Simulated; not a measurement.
TiBr2 as a host for Ca

Theory: DFT r2SCAN, scalar-relativistic, plane waves, PAW.

Cutoff 500 eV; k points 12×12×6 on the computed 3-atom cell (Γ-centred); Gaussian smearing, width 0.02 eV; collinear spin from starting moments 1.78 0 0 μB for the host; each changed cell takes a mesh and smearing chosen by its own gap and starts from the host's moments or customary ones, or runs without spin. Cells and atoms are relaxed to the nearest stationary point that keeps the symmetry of their start (forces under 0.02 to 0.04 eV/Å, stress under 0.1 to 0.2 GPa); energies are at zero smearing, without zero-point or thermal terms.

Relaxed host (gap on the mesh 0.58 eV):

```
Ti Br
1.0
     3.88310    0.00000    0.00000
    -1.94155    3.36286    0.00000
     0.00000    0.00000    6.47114
Ti Br
1 2
Direct
  0.00000 0.00000 0.00000
  0.33333 0.66667 0.23273
  0.66667 0.33333 0.76727
```

Cases: (1) 1 Ca in a 1×1×1 repeat of the cell, at (0.000 0.000 0.500) in fractions of that repeat, 2.83 Å from the nearest atom of the relaxed host.

The table gives the energy per Ca taken from Ca metal (negative: uptake is favourable), the mean voltage, the swelling and the final surroundings.

| case | formula | energy per Ca (eV) | mean voltage (V) | ΔV (%) | principal strains (%) | nearest host atoms of the first Ca | gap (eV) | moment (μB/cell) |
| --- | --- | --- | --- | --- | --- | --- | --- | --- |
| 1 | CaTiBr2 | 0.61 | -0.31 | +39.8 | +45.3 -1.9 -1.9 | 6 (Br) from 3.79 Å | 0 | 2.3 |

Each ion keeps what symmetry its start has, so a lower place off a symmetric site can be missed, above all for H.

Voltages count 2 electrons per Ca and hold for the ions inside the host, not for its break-up into other phases.

Relaxed structure of case 1:

```
Ti Br Ca
1.0
     3.80863    0.00000    0.00000
    -1.90432    3.29837    0.00000
     0.00000    0.00000    9.40458
Ti Br Ca
1 2 1
Direct
  0.00000 0.00000 0.00000
  0.33333 0.66667 0.17179
  0.66667 0.33333 0.82821
  0.00000 0.00000 0.50000
```

The state reached may not be the lowest one. Each cell of TiBr2 holds layers, and where no dispersion correction was added their binding is poorly described. In CaTiBr2 a bond of the host changes by more than 0.6 Å or the volume by a third: the framework has rearranged or swollen or shrunk strongly, and the figure may no longer describe a topotactic step.

Cost: 2 runs of about 6.2 core-minutes in all, on Arm Neoverse V2 (shared hosts).